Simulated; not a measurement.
# Al2Ru: tests of the settings

The task here is to estimate one member of a computed series from the others.

Program: an electronic-structure code. Level of theory: DFT r2SCAN, scalar-relativistic, plane waves, PAW for the base; runs at other levels say so in their headings and inputs. These are calculated values, not measurements.

1 further run of the same task is left out (set aside as unsound or not needed). Runs told in other sessions of the task aren't counted.

## The system as given

The structure is orthorhombic, space group Fddd (No. 70). The conventional cell has a = 4.705 Å, b = 7.980 Å, c = 8.783 Å, α = 90.00°, β = 90.00°, γ = 90.00°. Al (site symmetry 2) has 5 Ru at 2.57 to 2.72 Å and 5 Al at 2.60 to 2.73 Å in its first shell of neighbours. Ru (site symmetry 222) is surrounded by 10 Al at 2.57 to 2.72 Å.

As a file:

```cif
data_structure
_symmetry_space_group_name_H-M 'Fddd:1'
_symmetry_Int_Tables_number 70
_cell_length_a 4.7049
_cell_length_b 7.9797
_cell_length_c 8.7831
_cell_angle_alpha 90.000
_cell_angle_beta 90.000
_cell_angle_gamma 90.000
_cell_volume 329.75
loop_
_atom_site_label
_atom_site_type_symbol
_atom_site_symmetry_multiplicity
_atom_site_Wyckoff_symbol
_atom_site_fract_x
_atom_site_fract_y
_atom_site_fract_z
_atom_site_occupancy
Al1 Al 16 f 0.75000 0.57906 0.25000 1
Ru1 Ru 8 b 0.75000 0.25000 0.25000 1
```

The structure comes from the Materials Project (structure only); it is used as listed.

## The base run, which the others are set against

input.yaml reads:

```yaml
crystal:
  lattice:
    - [0.0, 3.9898374997, 4.3915250777]
    - [2.3524746913, 0.0, 4.3915250777]
    - [2.3524746913, 3.9898374997, 0.0]
  atoms:
    - { symbol: Al, position: [0.07906103, 0.42093897, 0.07906103] }
    - { symbol: Al, position: [0.42093897, 0.07906103, 0.42093897] }
    - { symbol: Al, position: [0.17093897, 0.82906103, 0.17093897] }
    - { symbol: Al, position: [0.82906103, 0.17093897, 0.82906103] }
    - { symbol: Ru, position: [0.75, 0.75, 0.75] }
    - { symbol: Ru, position: [0.5, 0.5, 0.5] }
basis:
  ecutwfc: 500
kpoints:
  mp_grid: { grid: [10, 10, 10] }
hamiltonian:
  xc: r2scan
scf:
  occupations: { method: gaussian, width: 0.01 }
output:
  forces: true
  stress: true
  eigenvalues: true
  populations: true
```

It was run beforehand and gave: -2324.6114 eV/atom at zero smearing, pressure 0.04 GPa, largest force 0.002 eV/Å, gap on the mesh 0.17 eV, in 7 SCF cycles and 27 s.

Set-up of the first run:

input.yaml reads:

```yaml
crystal:
  lattice:
    - [0.0, 3.9898374997, 4.3915250777]
    - [2.3524746913, 0.0, 4.3915250777]
    - [2.3524746913, 3.9898374997, 0.0]
  atoms:
    - { symbol: Al, position: [0.07906103, 0.42093897, 0.07906103] }
    - { symbol: Al, position: [0.42093897, 0.07906103, 0.42093897] }
    - { symbol: Al, position: [0.17093897, 0.82906103, 0.17093897] }
    - { symbol: Al, position: [0.82906103, 0.17093897, 0.82906103] }
    - { symbol: Ru, position: [0.75, 0.75, 0.75] }
    - { symbol: Ru, position: [0.5, 0.5, 0.5] }
basis:
  ecutwfc: 420
kpoints:
  mp_grid: { grid: [10, 10, 10] }
hamiltonian:
  xc: lda
scf:
  occupations: { method: gaussian, width: 0.01 }
output:
  forces: true
  stress: true
  eigenvalues: true
relax:
  adjacent_minimum: "off"
  f_tol: 0.01
  max_steps: 60
  cell: { stress_tol: 0.05 }
```

The run is started by

```sh
$ dft run input.yaml --threads 1 --pin off --max-ram 2560MiB --backend cpu --events-out ev --progress --plain --runs-dir out
```

Steps of the session up to this table: Relaxing with functional LDA; Relaxation, functional: PBEsol; Relaxation, functional: PBE; Relaxation, functional: r2SCAN.

One of the session's tables, all rows but one given; the rest of the session is left out.

It belongs to the step «What the functional of a full relaxation changes». 

| functional | a (Å) | b (Å) | c (Å) | volume (Å³/atom) | gap on the mesh (eV) |
| --- | --- | --- | --- | --- | --- |
| LDA | 4.664 | 7.917 | 8.702 | 13.39 | 0.08 |
| PBEsol | ? | ? | ? | ? | ? |
| PBE | 4.738 | 8.053 | 8.835 | 14.05 | 0.09 |
| r2SCAN | 4.707 | 7.979 | 8.783 | 13.74 | 0.18 |

**Question.** Estimate the row for PBEsol.

**Answer.** a (Å): 4.701; b (Å): 7.975; c (Å): 8.770; volume (Å³/atom): 13.70; gap on the mesh (eV): 0.08. In the column «a (Å)» it lies between LDA (4.664) and r2SCAN (4.707).

Wall time of the runs with 6 atoms in the input, where recorded: r2SCAN single point, 27 s; PBEsol cell relaxation, 42 s; PBE cell relaxation, 44 s; LDA cell relaxation, 53 s; r2SCAN cell relaxation, 66 s. They ran on one thread of Intel Xeon 6975P-C (Granite Rapids). This isn't a like-for-like benchmark. The hosts were shared, and the program was a development build.
